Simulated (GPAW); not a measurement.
Runs of GPAW 26.7.0 on Ge. Symmetry: I4_1/amd, No. 141, tetragonal system. The conventional cell has a = 5.149 Å, b = 5.149 Å, c = 2.795 Å, α = 90.00°, β = 90.00°, γ = 90.00°. Around Ge (site symmetry -4m2) lie 6 Ge at 2.67 to 2.79 Å. This isn't the form of Ge at room conditions, which is diamond.

```tsv
task	level	potentials or basis	spin	cell	k mesh	smearing	band path	band points	spin axis theta (degrees)	spin axis phi (degrees)	optimizer	gap on the mesh (eV)	pressure (GPa)	relaxed volume (Å³/atom)
band structure	r2SCAN	GPAW PAW data sets (gpaw-data 1.2.1), pw	SOC, no magnetisation	as given	8 × 8 × 8	fermi-dirac 0.05 eV	GXMGZPNZ1M,XP	80	90	0	-	-	0.2	-
single point	PBEsol	PAW data sets generated in the run's folder for this functional, pw	off	as given	11 × 11 × 11	gaussian 0.02 eV	-	-	-	-	-	none	-0.7	-
relaxation of cell and atoms	revPBE+D4	the program's PAW data sets (release 1.2.1) made for this functional, pw	off	relaxed	11 × 11 × 11	fermi-dirac 0.05 eV	-	-	-	-	BFGS	none	0.0	(a)
band structure	LDA	PAW data sets generated in the run's folder for this functional, pw	off	as given	8 × 8 × 8	fermi-dirac 0.05 eV	GXMGZPNZ1M,XP	80	-	-	-	-	-2.7	-
relaxation of cell and atoms	RPBE+D4	the program's PAW data sets (release 1.2.1) made for this functional, pw	off	relaxed	11 × 11 × 11	fermi-dirac 0.05 eV	-	-	-	-	FIRE	none	0.1	18.14
single point	LDA	the program's PAW data sets (release 1.2.1) made for this functional, pw	off	as given	11 × 11 × 11	gaussian 0.1 eV	-	-	-	-	-	none	(b)	-
relaxation of cell and atoms	BLYP+D3(BJ)	PAW data sets generated in the run's folder for this functional, pw	off	relaxed	11 × 11 × 11	fermi-dirac 0.05 eV	-	-	-	-	FIRE	none	-0.1	19.19
band structure	r2SCAN	GPAW PAW data sets (gpaw-data 1.2.1), pw	SOC, no magnetisation	as given	8 × 8 × 8	fermi-dirac 0.05 eV	GXMGZPNZ1M,XP	60	90	45	-	-	0.2	-
relaxation of cell and atoms	RPBE+D3(BJ)	the program's PAW data sets (release 1.2.1) made for this functional, pw	off	relaxed	11 × 11 × 11	fermi-dirac 0.05 eV	-	-	-	-	FIRE	none	-0.1	15.71
relaxation of cell and atoms	revPBE+D3(BJ)	the program's PAW data sets (release 1.2.1) made for this functional, pw	off	relaxed	11 × 11 × 11	fermi-dirac 0.05 eV	-	-	-	-	BFGS	none	0.0	18.14
relaxation of cell and atoms	BLYP+D4	PAW data sets generated in the run's folder for this functional, pw	off	relaxed	11 × 11 × 11	fermi-dirac 0.05 eV	-	-	-	-	BFGS	none	0.0	19.42
```

Alike in all rows: cutoff (eV) 600.

Task: Estimate the missing entries.

Result: (a) 18.28; (b) -2.5.

Caveats: the real-space grid changes only in steps as the cell moves (some runs); pairwise dispersion overbinds metals, which lowers pressure and volume (some runs); spin-orbit coupling was added after a scalar SCF, so levels and gaps hold it while energy, forces, pressure and moments don't (some runs); this program's spin-orbit splittings come out too wide for heavy elements (some runs); the PAW data sets were made with another functional, which shifts forces and pressure a little (some runs); the volume moved by over 15 % at a fixed basis, so the end points are rough (some runs).

A k mesh can miss the band edges, and rows without SOC leave out spin-orbit coupling on Ge.

A gap of «none» marks a metal or a gap under the smearing width.

Runs at the PBE level aren't shown here.

Timing: 11 timed runs behind this (inputs of 2 atoms) took 35 s to 8.5 min of wall time each (median 1.9 min), on one thread of various Arm Neoverse processors. Of these: LDA band structure, 35 s; PBEsol single point, 53 s; revPBE+D3(BJ) cell relaxation, 1.7 min; r2SCAN band structure (2 runs), 1.9 to 2.4 min each; BLYP+D4 cell relaxation, 3.3 min; RPBE+D3(BJ) cell relaxation, 8.5 min. This isn't a like-for-like benchmark. The hosts were shared with other jobs, which can slow a run.
